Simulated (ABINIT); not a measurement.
The system is Ag2S.

```
CELL_PARAMETERS angstrom
0.00000 3.12399 3.12399
3.12399 0.00000 3.12399
3.12399 3.12399 0.00000
ATOMIC_POSITIONS crystal
Ag 0.25000 0.25000 0.25000
Ag 0.75000 0.75000 0.75000
S 0.00000 0.00000 0.00000
```

The cell is a database's computed one.

Base run:

| Quantity | Value |
| --- | --- |
| Program | ABINIT 10.8.3 (patched build) |
| Functional | PBEsol |
| Potentials or basis | JTH PAW PBE v2.0 |
| Cutoff | 544 eV |
| k mesh | 6 × 6 × 6 |
| Occupations | fermi-dirac, width 0.05 eV |
| Spin | no spin polarisation |

Its results: band gap on the k mesh none (metal or under the smearing width); pressure -5.0 GPa.

After a change of settings the same cell gave: band gap on the k mesh none (metal or under the smearing width); pressure -0.3 GPa. Which change was it?
A. functional from PBEsol to RPBE; k mesh from 6 × 6 × 6 to 7 × 7 × 7
B. k mesh from 6 × 6 × 6 to 3 × 3 × 3
C. functional from PBEsol to PBE
D. functional from PBEsol to revPBE; k mesh from 6 × 6 × 6 to 7 × 7 × 7

C.

PBE binds less tightly than PBEsol, so the same cell stands under more pressure.

Caveats: the PAW data sets were made with another functional, which shifts forces and pressure a little (some runs).

Time and hardware: 9 timed runs behind this (inputs of 3 atoms) needed 12 s to 2.1 min of wall time each (median 95 s), on one thread of Arm Neoverse V1 or Arm Neoverse V2. Of these: PBE single point, 19 s; PBE band structure, 1.7 min. Launch command: `abinit run.abi > log 2>&1`. The times give a sense of scale, and aren't a controlled comparison. The hosts were shared, so the times are rough.
